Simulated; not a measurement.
# HfSeS: the cell at several levels of theory, part 2 of 2

Plane waves. Earlier steps stand in the parts before.

## (3) Relaxing with r2SCAN+rVV10

The cell of step 2 is the starting point.

input.yaml

```yaml
crystal:
  lattice:
    - [3.6614215182, 0.0, 0.0]
    - [-1.8307107591, 3.1708840487, 0.0]
    - [0.0, 0.0, 5.9353137561]
  atoms:
    - { symbol: Hf, position: [0.6666666667, 0.3333333333, 0.9871561132] }
    - { symbol: Se, position: [0.0, 0.0, 0.262417664] }
    - { symbol: S, position: [0.3333333333, 0.6666666667, 0.7504262228] }
kpoints:
  mp_grid: { grid: [12, 12, 4] }
hamiltonian:
  xc: r2scan
  dispersion: rvv10
scf:
  occupations: { method: fermi_dirac, width: 0.02 }
relax:
  f_tol: 0.005
  cell: {}
```

Run with:

```console
dft run input.yaml --threads 2 --pin off --max-ram 2211MiB --backend cpu --events-out ev --progress --plain --runs-dir out
```

Log (excerpt; [...] marks lines left out):

```text
Warning: RAYON_NUM_THREADS=2 ignored (pool sized by the plan → 2); use --threads N
[...]
Pseudopotentials: kind: paw
Pseudopotential: Hf, paw, valence charge 26, recommended cutoff 500 eV (meta_gga), Hf.paw
Pseudopotential: Se, paw, valence charge 16, recommended cutoff 500 eV (meta_gga), Se.paw
Pseudopotential: S, paw, valence charge 6, recommended cutoff 500 eV (meta_gga), S.paw
Functional definition: r2SCAN+rVV10
[...]
Crystal: 3 atoms, lattice volume = 68.909 Å³
Basis set: ecut = 500 eV, 1761 PW (Γ), exchange–correlation on 120×120×200 points (64 copies of the dense FFT grid, shifted against one another)
Bands: 29, of which v1, the nominal top of the filled ones, is band 24 counted from 1 (23 counted from 0)
Symmetry: 6 space group operations
Space group: P3m1 (ITA 156), of the structure as read, at distance tolerance 4.1e-5 Å
k-points: 69 of 576 (time reversal used)
[...]
  atom   2  Se     0.00000000    -0.00000000    -0.00063051
  atom   3  S     -0.00000000     0.00000000     0.00050179
[...]
--- Stress (GPa, compression-positive) ---
        0.000811       0.000000      -0.000000
        0.000000       0.000811       0.000000
       -0.000000       0.000000       0.000392
  P = ⅓ Tr σ = 0.0007 GPa (0.007 kbar)
--- Relaxed structure (6 steps of the walk, 5 accepted, 1 SCFs on fresh bases) ---
  F+E_penalty+E_count = -22117.34501089 eV   max|allowed force component| = 6.299e-4 eV/Å   (the final SCF, on the basis selected at the relaxed cell)
  cell:  # Å, volume = 71.3313 Å³
    - [3.6901667952752835, 4.586707264809088e-34, 1.146676816202272e-34]
    - [-1.8450833976376417, 3.1957781889102046, 5.384969108469827e-34]
    - [1.8588099313891925e-34, 1.1152859588335156e-33, 6.0486342419739545]
  atoms:
    - { symbol: Hf, position: [0.6666666666666666, 0.33333333333333337, 0.9878740777942817] }
    - { symbol: Se, position: [-1.2528257932712968e-35, 1.6196786467542461e-34, 0.25351650895169275] }
    - { symbol: S, position: [0.33333333333333337, 0.6666666666666667, 0.7586094132540253] }
```

It took 3.7 min on 2 threads of Arm Neoverse N1, shared host; peak memory 0.68 GiB.

Ionic steps:

| step | energy change (meV/atom) | largest force (eV/Å) | pressure (GPa) | volume (Å³/atom) |
| --- | --- | --- | --- | --- |
| 1 | 0.0 | 0.2523 | 0.56 | 22.970 |
| 2* | 21.5 | 0.9121 | 0.99 | 24.950 |
| 3 | -4.0 | 0.0505 | 0.08 | 23.735 |
| 4 | -4.1 | 0.0115 | 0.04 | 23.744 |
| 5 | -4.1 | 0.0168 | -0.09 | 23.791 |
| 6 | -4.1 | 0.0007 | 0.00 | 23.777 |
| 7 | -4.1 | 0.0006 | 0.00 | 23.777 |

A star marks a trial step that the optimiser took back.

Step 7 solves the same cell on a plane-wave basis chosen anew, so the energy can jump there without a move.

The table lists every geometry solved, with passes on a fresh basis, whose energies don't compare exactly with the rows above.

|  | before | after | change |
| --- | --- | --- | --- |
| a (Å) | 3.661 | 3.690 | +0.79 % |
| c (Å) | 5.935 | 6.049 | +1.91 % |
| volume (Å³/atom) | 22.970 | 23.777 | +3.52 % |
| shortest distance (Å) | 2.538 | 2.542 | +0.15 % |
| space group | P3m1 | P3m1 | same |

## (4) Relaxation with PBE-D4

Edit input.yaml of step 3 so:

```diff
@@ -12,4 +12,4 @@
 hamiltonian:
-  xc: r2scan
-  dispersion: rvv10
+  xc: pbe
+  dispersion: d4
 scf:
```

Run with:

```console
dft run input.yaml --threads 2 --pin off --max-ram 2211MiB --backend cpu --events-out ev --progress --plain --runs-dir out
```

Log:

```text
Warning: RAYON_NUM_THREADS=2 ignored (pool sized by the plan → 2); use --threads N
[... 10 set-up lines as earlier in the session ...]
Crystal: 3 atoms, lattice volume = 68.909 Å³
Basis set: ecut = 420 eV, 1327 PW (Γ), exchange–correlation on 50×50×80 points (8 copies of the dense FFT grid, shifted against one another)
Bands: 29, of which v1, the nominal top of the filled ones, is band 24 counted from 1 (23 counted from 0)
[... 2 set-up lines as earlier in the session ...]
k-points: 69 of 576 (time reversal used)
[... 10 set-up lines as earlier in the session ...]
SCF iter   1: F=—  HF=-22097.700465 eV  |F-HF|=—  |Δ(HF+E_count)|=         —  Δρ=1.58e-3  dr2=2.36e-3  ethr=1.77e-3  ⟨swp⟩=5.6  Hψ=7687  notcnv=0
preconditioner: auto → Resta (q_TF=auto, 2.569 Å⁻¹)  ε∞=5.1  [insulator: Δε(μ)=0.555 eV  Ē_g=12.096 eV  σ=0.020 eV  W_gap=1.00  n_scr=22 (ndim 8)  ℏωp=24.5 eV  f_vac=0.066  D(μ)=0.00/eV (n_scr^D=0)  ε∞_Penn≈5.1]
SCF iter   2: F=—  HF=-22097.700398 eV  |F-HF|=—  |Δ(HF+E_count)|=   6.77e-5  Δρ=9.51e-4  dr2=5.23e-4  ethr=4.92e-6  ⟨swp⟩=2.0  Hψ=3771  notcnv=0  defer=37
SCF iter   3: F=—  HF=-22097.700607 eV  |F-HF|=—  |Δ(HF+E_count)|=   2.09e-4  Δρ=2.63e-4  dr2=1.06e-4  ethr=1.09e-6  ⟨swp⟩=3.0  Hψ=3594  notcnv=0  defer=39
SCF iter   4: F=—  HF=-22097.700608 eV  |F-HF|=—  |Δ(HF+E_count)|=   1.46e-6  Δρ=9.93e-5  dr2=9.25e-6  ethr=2.21e-7  ⟨swp⟩=2.0  Hψ=2983  notcnv=0  defer=37
SCF iter   5: F=—  HF=-22097.700658 eV  |F-HF|=—  |Δ(HF+E_count)|=   4.92e-5  Δρ=5.50e-5  dr2=2.71e-6  ethr=1.93e-8  ⟨swp⟩=2.0  Hψ=3594  notcnv=0  defer=38
SCF iter   6: F=—  HF=-22097.700658 eV  |F-HF|=—  |Δ(HF+E_count)|=   5.36e-7  Δρ=2.08e-5  dr2=3.17e-7  ethr=5.64e-9  ⟨swp⟩=2.0  Hψ=3183  notcnv=0  defer=38
SCF iter   7: F=-22097.700658 eV  HF=-22097.700658 eV  |F-HF|=7.79e-8  |Δ(HF+E_count)|=   3.42e-7  Δρ=8.08e-6  dr2=5.23e-8  ethr=2.08e-10  ⟨swp⟩=4.2  Hψ=7226  notcnv=0
SCF 1 converged in 7 iterations: F = -22097.700658 eV  dr2 = 5.23e-8
relax step   1: F+E_penalty+E_count = -22097.70065848 eV  Δ(F+E_penalty+E_count) = +0.000e0 eV  max|allowed force component| = 9.925e-3 eV/Å  Δτ_max = 0.0000 Å  P = +0.595 GPa  Ω = 68.909 Å³  (7 SCF iters, dr2 threshold 1.00e-7 eV, accepted)
Crystal: 3 atoms, lattice volume = 71.208 Å³
Basis set: ecut = 420 eV, 1389 PW (Γ), exchange–correlation on 50×50×80 points (8 copies of the dense FFT grid, shifted against one another)
[... 2 set-up lines as earlier in the session ...]
iter 1 solved again at ethr=1.59e-4 eV; its pass at ethr=3.10e-3 eV (dr2=7.63e-2 eV) is discarded
SCF iter   1: F=—  HF=-22097.718104 eV  |F-HF|=—  |Δ(HF+E_count)|=         —  Δρ=6.30e-3  dr2=7.62e-2  ethr=1.59e-4  ⟨swp⟩=1.0  Hψ=9807  notcnv=0
preconditioner: auto → Resta (q_TF=auto, 2.555 Å⁻¹)  ε∞=5.0  [insulator: Δε(μ)=0.759 eV  Ē_g=12.052 eV  σ=0.020 eV  W_gap=1.00  n_scr=22 (ndim 8)  ℏωp=24.1 eV  f_vac=0.102  D(μ)=0.00/eV (n_scr^D=0)  ε∞_Penn≈5.0]
SCF iter   2: F=—  HF=-22097.701804 eV  |F-HF|=—  |Δ(HF+E_count)|=   1.63e-2  Δρ=2.36e-3  dr2=6.17e-3  ethr=1.59e-4  ⟨swp⟩=2.3  Hψ=2760  notcnv=0
SCF iter   3: F=—  HF=-22097.700215 eV  |F-HF|=—  |Δ(HF+E_count)|=   1.59e-3  Δρ=7.70e-4  dr2=7.51e-4  ethr=1.29e-5  ⟨swp⟩=2.0  Hψ=3934  notcnv=0
SCF iter   4: F=—  HF=-22097.700081 eV  |F-HF|=—  |Δ(HF+E_count)|=   1.34e-4  Δρ=4.76e-4  dr2=2.16e-4  ethr=1.56e-6  ⟨swp⟩=2.0  Hψ=3995  notcnv=0
SCF iter   5: F=—  HF=-22097.700146 eV  |F-HF|=—  |Δ(HF+E_count)|=   6.55e-5  Δρ=1.84e-4  dr2=4.15e-5  ethr=4.51e-7  ⟨swp⟩=2.0  Hψ=3015  notcnv=0
SCF iter   6: F=—  HF=-22097.700164 eV  |F-HF|=—  |Δ(HF+E_count)|=   1.79e-5  Δρ=6.91e-5  dr2=5.61e-6  ethr=8.65e-8  ⟨swp⟩=2.0  Hψ=3588  notcnv=0
SCF iter   7: F=—  HF=-22097.700169 eV  |F-HF|=—  |Δ(HF+E_count)|=   5.31e-6  Δρ=2.65e-5  dr2=7.31e-7  ethr=1.17e-8  ⟨swp⟩=2.0  Hψ=3588  notcnv=0
SCF iter   8: F=-22097.700171 eV  HF=-22097.700171 eV  |F-HF|=9.84e-8  |Δ(HF+E_count)|=   1.28e-6  Δρ=8.20e-6  dr2=5.45e-8  ethr=6.25e-10  ⟨swp⟩=5.0  Hψ=7439  notcnv=0
SCF 2 converged in 8 iterations: F = -22097.700171 eV  dr2 = 5.45e-8
relax step   2: F+E_penalty+E_count = -22097.70017087 eV  Δ(F+E_penalty+E_count) = +4.876e-4 eV  max|allowed force component| = 1.123e-1 eV/Å  Δτ_max = 0.0431 Å  P = -0.121 GPa  Ω = 71.208 Å³  energy of the carried Pulay correction = -3.419e-4 eV  (8 SCF iters, dr2 threshold 3.00e-7 eV, rejected (line search))
Crystal: 3 atoms, lattice volume = 69.968 Å³
Basis set: ecut = 420 eV, 1387 PW (Γ), exchange–correlation on 50×50×80 points (8 copies of the dense FFT grid, shifted against one another)
iter 1 solved again at ethr=6.39e-5 eV; its pass at ethr=3.10e-3 eV (dr2=3.07e-2 eV) is discarded
SCF iter   1: F=—  HF=-22097.709278 eV  |F-HF|=—  |Δ(HF+E_count)|=         —  Δρ=4.68e-3  dr2=3.16e-2  ethr=6.39e-5  ⟨swp⟩=1.6  Hψ=9611  notcnv=0
preconditioner: auto → Resta (q_TF=auto, 2.562 Å⁻¹)  ε∞=5.1  [insulator: Δε(μ)=0.519 eV  Ē_g=12.072 eV  σ=0.020 eV  W_gap=1.00  n_scr=22 (ndim 8)  ℏωp=24.3 eV  f_vac=0.074  D(μ)=0.00/eV (n_scr^D=0)  ε∞_Penn≈5.1]
SCF iter   2: F=—  HF=-22097.702176 eV  |F-HF|=—  |Δ(HF+E_count)|=   7.10e-3  Δρ=1.91e-3  dr2=2.80e-3  ethr=6.39e-5  ⟨swp⟩=2.1  Hψ=2750  notcnv=0
SCF iter   3: F=—  HF=-22097.701411 eV  |F-HF|=—  |Δ(HF+E_count)|=   7.66e-4  Δρ=5.58e-4  dr2=3.04e-4  ethr=5.83e-6  ⟨swp⟩=2.0  Hψ=3933  notcnv=0
SCF iter   4: F=—  HF=-22097.701370 eV  |F-HF|=—  |Δ(HF+E_count)|=   4.07e-5  Δρ=3.13e-4  dr2=8.37e-5  ethr=6.33e-7  ⟨swp⟩=2.0  Hψ=3879  notcnv=0
SCF iter   5: F=—  HF=-22097.701425 eV  |F-HF|=—  |Δ(HF+E_count)|=   5.56e-5  Δρ=1.32e-4  dr2=1.86e-5  ethr=1.74e-7  ⟨swp⟩=2.0  Hψ=3011  notcnv=0
SCF iter   6: F=—  HF=-22097.701425 eV  |F-HF|=—  |Δ(HF+E_count)|=   4.97e-7  Δρ=4.17e-5  dr2=2.21e-6  ethr=3.88e-8  ⟨swp⟩=2.2  Hψ=3455  notcnv=0
SCF iter   7: F=—  HF=-22097.701428 eV  |F-HF|=—  |Δ(HF+E_count)|=   3.35e-6  Δρ=1.73e-5  dr2=3.36e-7  ethr=4.60e-9  ⟨swp⟩=2.0  Hψ=3588  notcnv=0
SCF iter   8: F=—  HF=-22097.701429 eV  |F-HF|=—  |Δ(HF+E_count)|=   4.65e-7  Δρ=4.95e-6  dr2=2.09e-8  ethr=7.00e-10  ⟨swp⟩=2.0  Hψ=2757  notcnv=0
SCF iter   9: F=—  HF=-22097.701429 eV  |F-HF|=—  |Δ(HF+E_count)|=   3.08e-8  Δρ=1.46e-6  dr2=2.12e-9  ethr=4.36e-11  ⟨swp⟩=2.0  Hψ=2952  notcnv=0
SCF iter  10: F=—  HF=-22097.701429 eV  |F-HF|=—  |Δ(HF+E_count)|=   5.87e-9  Δρ=5.10e-7  dr2=3.09e-10  ethr=4.41e-12  ⟨swp⟩=2.0  Hψ=2835  notcnv=0
SCF iter  11: F=-22097.701429 eV  HF=-22097.701429 eV  |F-HF|=1.09e-11  |Δ(HF+E_count)|=  5.60e-10  Δρ=1.38e-7  dr2=2.01e-11  ethr=1.00e-12  ⟨swp⟩=4.5  Hψ=10409  notcnv=0
SCF 3 converged in 11 iterations: F = -22097.701429 eV  dr2 = 2.01e-11
relax step   3: F+E_penalty+E_count = -22097.70142880 eV  Δ(F+E_penalty+E_count) = -7.703e-4 eV  max|allowed force component| = 1.714e-1 eV/Å  Δτ_max = 0.0102 Å  P = -0.422 GPa  Ω = 69.968 Å³  energy of the carried Pulay correction = -1.590e-4 eV  (11 SCF iters, accepted)
Crystal: 3 atoms, lattice volume = 70.339 Å³
Basis set: ecut = 420 eV, 1365 PW (Γ), exchange–correlation on 50×50×80 points (8 copies of the dense FFT grid, shifted against one another)
iter 1 solved again at ethr=8.27e-6 eV; its pass at ethr=3.10e-3 eV (dr2=3.97e-3 eV) is discarded
SCF iter   1: F=—  HF=-22097.704350 eV  |F-HF|=—  |Δ(HF+E_count)|=         —  Δρ=2.22e-3  dr2=3.88e-3  ethr=8.27e-6  ⟨swp⟩=2.0  Hψ=9348  notcnv=0
preconditioner: auto → Resta (q_TF=auto, 2.560 Å⁻¹)  ε∞=5.0  [insulator: Δε(μ)=0.593 eV  Ē_g=12.072 eV  σ=0.020 eV  W_gap=1.00  n_scr=22 (ndim 8)  ℏωp=24.3 eV  f_vac=0.090  D(μ)=0.00/eV (n_scr^D=0)  ε∞_Penn≈5.0]
SCF iter   2: F=—  HF=-22097.703322 eV  |F-HF|=—  |Δ(HF+E_count)|=   1.03e-3  Δρ=9.81e-4  dr2=5.25e-4  ethr=8.08e-6  ⟨swp⟩=2.0  Hψ=2705  notcnv=0
SCF iter   3: F=—  HF=-22097.703176 eV  |F-HF|=—  |Δ(HF+E_count)|=   1.45e-4  Δρ=1.96e-4  dr2=3.56e-5  ethr=1.09e-6  ⟨swp⟩=2.0  Hψ=3929  notcnv=0
SCF iter   4: F=—  HF=-22097.703205 eV  |F-HF|=—  |Δ(HF+E_count)|=   2.86e-5  Δρ=1.14e-4  dr2=1.13e-5  ethr=7.41e-8  ⟨swp⟩=2.0  Hψ=3657  notcnv=0
SCF iter   5: F=—  HF=-22097.703207 eV  |F-HF|=—  |Δ(HF+E_count)|=   2.02e-6  Δρ=5.19e-5  dr2=2.99e-6  ethr=2.36e-8  ⟨swp⟩=2.0  Hψ=3187  notcnv=0
SCF iter   6: F=—  HF=-22097.703208 eV  |F-HF|=—  |Δ(HF+E_count)|=   1.06e-6  Δρ=1.63e-5  dr2=3.92e-7  ethr=6.24e-9  ⟨swp⟩=2.0  Hψ=3588  notcnv=0
SCF iter   7: F=-22097.703208 eV  HF=-22097.703208 eV  |F-HF|=4.21e-8  |Δ(HF+E_count)|=   2.24e-7  Δρ=6.86e-6  dr2=6.31e-8  ethr=6.25e-10  ⟨swp⟩=4.0  Hψ=7185  notcnv=0
SCF 4 converged in 7 iterations: F = -22097.703208 eV  dr2 = 6.31e-8
relax step   4: F+E_penalty+E_count = -22097.70320827 eV  Δ(F+E_penalty+E_count) = -1.779e-3 eV  max|allowed force component| = 1.956e-2 eV/Å  Δτ_max = 0.0200 Å  P = +0.053 GPa  Ω = 70.339 Å³  energy of the carried Pulay correction = -2.140e-4 eV  (7 SCF iters, dr2 threshold 3.00e-7 eV, accepted)
Crystal: 3 atoms, lattice volume = 70.384 Å³
iter 1 solved again at ethr=2.58e-8 eV; its pass at ethr=3.10e-3 eV (dr2=1.24e-5 eV) is discarded
SCF iter   1: F=—  HF=-22097.703206 eV  |F-HF|=—  |Δ(HF+E_count)|=         —  Δρ=1.33e-4  dr2=1.15e-5  ethr=2.58e-8  ⟨swp⟩=2.8  Hψ=9309  notcnv=0
preconditioner: auto → Resta (q_TF=auto, 2.560 Å⁻¹)  ε∞=5.0  [insulator: Δε(μ)=0.581 eV  Ē_g=12.072 eV  σ=0.020 eV  W_gap=1.00  n_scr=22 (ndim 8)  ℏωp=24.2 eV  f_vac=0.089  D(μ)=0.00/eV (n_scr^D=0)  ε∞_Penn≈5.0]
SCF iter   2: F=—  HF=-22097.703226 eV  |F-HF|=—  |Δ(HF+E_count)|=   2.03e-5  Δρ=6.68e-5  dr2=2.21e-6  ethr=2.40e-8  ⟨swp⟩=2.1  Hψ=2815  notcnv=0
SCF iter   3: F=—  HF=-22097.703226 eV  |F-HF|=—  |Δ(HF+E_count)|=   5.84e-8  Δρ=2.00e-5  dr2=3.46e-7  ethr=4.61e-9  ⟨swp⟩=2.0  Hψ=3020  notcnv=0
SCF iter   4: F=—  HF=-22097.703226 eV  |F-HF|=—  |Δ(HF+E_count)|=  7.46e-10  Δρ=9.88e-6  dr2=8.80e-8  ethr=7.22e-10  ⟨swp⟩=2.0  Hψ=3654  notcnv=0
SCF iter   5: F=-22097.703226 eV  HF=-22097.703226 eV  |F-HF|=6.28e-9  |Δ(HF+E_count)|=   2.18e-8  Δρ=3.20e-6  dr2=1.29e-8  ethr=5.99e-11  ⟨swp⟩=4.1  Hψ=7253  notcnv=0
SCF 5 converged in 5 iterations: F = -22097.703226 eV  dr2 = 1.29e-8
relax step   5: F+E_penalty+E_count = -22097.70322633 eV  Δ(F+E_penalty+E_count) = -1.806e-5 eV  max|allowed force component| = 6.440e-3 eV/Å  Δτ_max = 0.0009 Å  P = -0.027 GPa  Ω = 70.384 Å³  energy of the carried Pulay correction = -2.207e-4 eV  (5 SCF iters, dr2 threshold 2.87e-8 eV, accepted)
Crystal: 3 atoms, lattice volume = 70.366 Å³
iter 1 solved again at ethr=3.70e-9 eV; its pass at ethr=3.10e-3 eV (dr2=1.78e-6 eV) is discarded
SCF iter   1: F=—  HF=-22097.703211 eV  |F-HF|=—  |Δ(HF+E_count)|=         —  Δρ=3.46e-5  dr2=1.74e-6  ethr=3.70e-9  ⟨swp⟩=2.0  Hψ=9183  notcnv=0
preconditioner: auto → Resta (q_TF=auto, 2.560 Å⁻¹)  ε∞=5.0  [insulator: Δε(μ)=0.581 eV  Ē_g=12.073 eV  σ=0.020 eV  W_gap=1.00  n_scr=22 (ndim 8)  ℏωp=24.2 eV  f_vac=0.088  D(μ)=0.00/eV (n_scr^D=0)  ε∞_Penn≈5.0]
SCF iter   2: F=—  HF=-22097.703232 eV  |F-HF|=—  |Δ(HF+E_count)|=   2.17e-5  Δρ=1.51e-5  dr2=1.44e-7  ethr=3.62e-9  ⟨swp⟩=2.0  Hψ=2376  notcnv=0
SCF iter   3: F=—  HF=-22097.703232 eV  |F-HF|=—  |Δ(HF+E_count)|=   2.52e-8  Δρ=6.46e-6  dr2=2.97e-8  ethr=3.01e-10  ⟨swp⟩=2.0  Hψ=3079  notcnv=0
SCF iter   4: F=—  HF=-22097.703232 eV  |F-HF|=—  |Δ(HF+E_count)|=   5.96e-9  Δρ=3.33e-6  dr2=6.61e-9  ethr=6.19e-11  ⟨swp⟩=2.0  Hψ=3645  notcnv=0
SCF iter   5: F=-22097.703232 eV  HF=-22097.703232 eV  |F-HF|=6.55e-11  |Δ(HF+E_count)|=   1.10e-9  Δρ=9.09e-7  dr2=7.67e-10  ethr=5.40e-12  ⟨swp⟩=4.0  Hψ=7245  notcnv=0
SCF 6 converged in 5 iterations: F = -22097.703232 eV  dr2 = 7.67e-10
relax step   6: F+E_penalty+E_count = -22097.70323238 eV  Δ(F+E_penalty+E_count) = -6.043e-6 eV  max|allowed force component| = 7.652e-5 eV/Å  Δτ_max = 0.0002 Å  P = -0.000 GPa  Ω = 70.366 Å³  energy of the carried Pulay correction = -2.180e-4 eV  (5 SCF iters, dr2 threshold 2.59e-9 eV, accepted)
Basis set: ecut = 420 eV, 1365 PW (Γ), exchange–correlation on 50×50×90 points (8 copies of the dense FFT grid, shifted against one another)
[... 1 set-up line as earlier in the session ...]
iter 1 solved again at ethr=1.77e-7 eV; its pass at ethr=3.10e-3 eV (dr2=8.48e-5 eV) is discarded
SCF iter   1: F=—  HF=-22097.702087 eV  |F-HF|=—  |Δ(HF+E_count)|=         —  Δρ=3.13e-4  dr2=1.57e-6  ethr=1.77e-7  ⟨swp⟩=3.1  Hψ=12962  notcnv=0
preconditioner: auto → Resta (q_TF=auto, 2.560 Å⁻¹)  ε∞=5.0  [insulator: Δε(μ)=0.582 eV  Ē_g=12.073 eV  σ=0.020 eV  W_gap=1.00  n_scr=22 (ndim 8)  ℏωp=24.2 eV  f_vac=0.088  D(μ)=0.00/eV (n_scr^D=0)  ε∞_Penn≈5.0]
SCF iter   2: F=—  HF=-22097.703111 eV  |F-HF|=—  |Δ(HF+E_count)|=   1.02e-3  Δρ=1.59e-4  dr2=4.19e-7  ethr=3.27e-9  ⟨swp⟩=2.0  Hψ=3405  notcnv=0
SCF iter   3: F=—  HF=-22097.703428 eV  |F-HF|=—  |Δ(HF+E_count)|=   3.17e-4  Δρ=4.60e-5  dr2=5.53e-8  ethr=8.73e-10  ⟨swp⟩=2.0  Hψ=3120  notcnv=0
SCF iter   4: F=—  HF=-22097.703457 eV  |F-HF|=—  |Δ(HF+E_count)|=   2.87e-5  Δρ=4.73e-6  dr2=1.84e-9  ethr=1.15e-10  ⟨swp⟩=2.0  Hψ=3124  notcnv=0
SCF iter   5: F=—  HF=-22097.703457 eV  |F-HF|=—  |Δ(HF+E_count)|=   2.87e-7  Δρ=6.10e-7  dr2=4.31e-10  ethr=3.83e-12  ⟨swp⟩=2.1  Hψ=2872  notcnv=0
SCF iter   6: F=—  HF=-22097.703457 eV  |F-HF|=—  |Δ(HF+E_count)|=   1.22e-9  Δρ=1.82e-7  dr2=5.44e-11  ethr=1.00e-12  ⟨swp⟩=2.0  Hψ=3664  notcnv=0
SCF iter   7: F=-22097.703457 eV  HF=-22097.703457 eV  |F-HF|=0.00e0  |Δ(HF+E_count)|=  8.73e-11  Δρ=6.35e-8  dr2=3.41e-12  ethr=1.00e-12  ⟨swp⟩=6.0  Hψ=9362  notcnv=0
SCF 7 converged in 7 iterations: F = -22097.703457 eV  dr2 = 3.41e-12
relax step   7: F+E_penalty+E_count = -22097.70345731 eV  Δ(F+E_penalty+E_count) = -2.249e-4 eV  max|allowed force component| = 1.954e-4 eV/Å  Δτ_max = 0.0000 Å  P = +0.000 GPa  Ω = 70.366 Å³  stress off target by 8.01e-4 GPa  SCF on the basis re-selected at this cell (its energy is not comparable with the rows above)  (7 SCF iters)
basis re-selected at this cell: Δ(F+E_penalty+E_count) = -2.249e-4 eV, ΔP = +0.000 GPa vs the last step (what re-selecting the basis moved, of the pressure what is left beyond the Pulay correction that the steps carried, after the strain that the cell walked since its last selection, with what the two solves' SCF thresholds leave and, on support functions, any second-order correction that the steps lacked; it is no measure of the basis error at this ecutwfc). The dense FFT grid was sized anew with the basis: this SCF ran on 25×25×45 points, the steps before it on 25×25×40, so part of this shift can come from that change (see relax.cell in the input reference). This SCF's stress stands 8.01e-4 GPa from its target on what of the cell is left free (relax.cell.stress_tol is 5.00e-2 GPa) and its largest allowed force component is 1.95e-4 eV/Å (relax.f_tol is 5.00e-3 eV/Å): within both
SCF converged after 7 iterations
Free energy (F): -22097.703457 eV
Harris-Foulkes:  -22097.703457 eV  (|F-HF|=0.00e0)
Internal energy: -22097.703457 eV  (E = F + TS)
E sigma→0 (E₀):  -22097.703457 eV
Fermi energy:    10.512031 eV
--- Per-component energies (eV) ---
  E_band       = -542.879580
  E_kinetic    = 646.705063
  E_local      = -10263.744136  (includes V_loc(G=0)·N_el)
  E_nonlocal   = -1811.685748
  E_hartree    = 4848.897463
  E_xc         = -501.489986
  E_vxc        = -451.951458  (∫ρ·V_xc dr)
  E_paw        = -9437.883087  (= ΣΔE_a)
  E_vpaw       = 1640.002365  (= ΣTr[D̂ρ^β])
  E_aug_tail   = -0.000589  (compensation charges beyond the density's cutoff)
  E_ewald      = -5577.627415
  E_disp       = -0.875022  (pairwise vdW)
  E_smearing   = -0.000000  (= −TS)
  E_closure    = -0.000000  (closes the sum)
  Σ components = -22097.703457   (vs F -22097.703457, Δ=0.00e0)
--- Forces (eV/Å), atoms counted from 1 ---
  atom   1  Hf     0.00000000     0.00000000     0.00015183
  atom   2  Se    -0.00000000    -0.00000000    -0.00019494
  atom   3  S      0.00000000     0.00000000     0.00004443
  max |Σ_I F_I| component: 1.32e-6 eV/Å
--- Stress (GPa, compression-positive) ---
        0.000127      -0.000000       0.000000
       -0.000000       0.000127       0.000000
        0.000000       0.000000       0.000801
  P = ⅓ Tr σ = 0.0004 GPa (0.004 kbar)
--- Relaxed structure (6 steps of the walk, 5 accepted, 1 SCFs on fresh bases) ---
  F+E_penalty+E_count = -22097.70345731 eV   max|allowed force component| = 1.954e-4 eV/Å   (the final SCF, on the basis selected at the relaxed cell)
  cell:  # Å, volume = 70.3661 Å³
    - [3.6722827148148536, -4.586707264809088e-34, 9.173414529618177e-34]
    - [-1.8361413574074268, 3.1802901209081478, -4.586707264809088e-34]
    - [1.487047945111354e-33, 0.0, 6.0250520450109875]
  atoms:
    - { symbol: Hf, position: [0.6666666666666666, 0.3333333333333333, 0.9871666277211182] }
    - { symbol: Se, position: [-1.495033565584437e-35, -5.0614957711070185e-36, 0.25829220799741853] }
    - { symbol: S, position: [0.3333333333333333, 0.6666666666666666, 0.7545411642814628] }
```

Run time: 85 s. Hardware: 2 threads of Arm Neoverse N1, shared host; peak memory 0.42 GiB.

The steps:

| step | energy change (meV/atom) | largest force (eV/Å) | pressure (GPa) | volume (Å³/atom) |
| --- | --- | --- | --- | --- |
| 1 | 0.0 | 0.0099 | 0.59 | 22.970 |
| 2* | 0.2 | 0.1123 | -0.12 | 23.736 |
| 3 | -0.3 | 0.1714 | -0.42 | 23.323 |
| 4 | -0.8 | 0.0196 | 0.05 | 23.446 |
| 5 | -0.9 | 0.0064 | -0.03 | 23.461 |
| 6 | -0.9 | 0.0001 | 0.00 | 23.455 |
| 7 | -0.9 | 0.0002 | 0.00 | 23.455 |

A star marks a trial step that the optimiser took back.

Step 7 solves the same cell on a plane-wave basis chosen anew, so the energy can jump there without a move.

The table lists every geometry solved, with passes on a fresh basis, whose energies don't compare exactly with the rows above.

|  | before | after | change |
| --- | --- | --- | --- |
| a (Å) | 3.661 | 3.672 | +0.30 % |
| c (Å) | 5.935 | 6.025 | +1.51 % |
| volume (Å³/atom) | 22.970 | 23.455 | +2.12 % |
| shortest distance (Å) | 2.538 | 2.542 | +0.13 % |
| space group | P3m1 | P3m1 | same |

## (5) Results

The summary covers parts 1 to 2.

```
       level  a (Å)  c (Å)  volume (Å³/atom)  space group  SCF geometries
  PBE-D3(BJ)  3.661  5.935            22.970         P3m1               7
r2SCAN+rVV10  3.690  6.049            23.777         P3m1               7
      PBE-D4  3.672  6.025            23.455         P3m1               7
```

What this shows: From the start to the first minimum the volume moved by -7.6 %. PBE-D3(BJ) gives the smallest cell and r2SCAN+rVV10 the largest; they differ by 3.5 % in volume, a mean of 1.2 % in length.
